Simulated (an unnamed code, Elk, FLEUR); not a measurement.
# ZnS: programs and potentials compared

```
Zn S
1.0
     3.81100    0.00000    0.00000
    -1.90550    3.30042    0.00000
     0.00000    0.00000    6.23400
Zn S
2 2
Direct
  0.66667 0.33333 0.50000
  0.33333 0.66667 0.00000
  0.66667 0.33333 0.88500
  0.33333 0.66667 0.38500
```

Alike in all runs: task band structure; functional PBEsol; k mesh 8 × 8 × 5; occupations fermi-dirac, width 0.05 eV; no spin polarisation; no spin-orbit coupling. Pressure is positive in compression and, in plane waves, holds the error of the finite cutoff, which the unnamed code's Pulay term estimates and takes out. Gaps are the smaller of the mesh's and the band path's.

```tsv
program and potentials	plane-wave cutoff (eV)	notes	band gap (eV)	pressure (GPa)	largest force (eV/Å)
Elk, all-electron APW+lo	-	-	?	-	?
FLEUR, all-electron, FLAPW	-	-	2.11	-	-
unnamed code, PAW datasets made for the crystal	300	-	2.11	-1.28	0.306
unnamed code, all-electron LAPW, scalar-relativistic	-	-	2.11	-1.28	0.306
```

Question: Estimate from the other rows what the run with Elk, all-electron APW+lo gave.

Answer: Band gap 2.11 eV; largest force 0.309 eV/Å. The other rows, which needn't bracket it: band gap 2.11; pressure -1.28; largest force 0.306.

Wall-clock times with 4 atoms in the input: PBEsol band structure in the unnamed code (2 runs), 32 to 33 s each on 2 threads of Arm Neoverse V1. The hosts were shared, and the unnamed code was a development build.
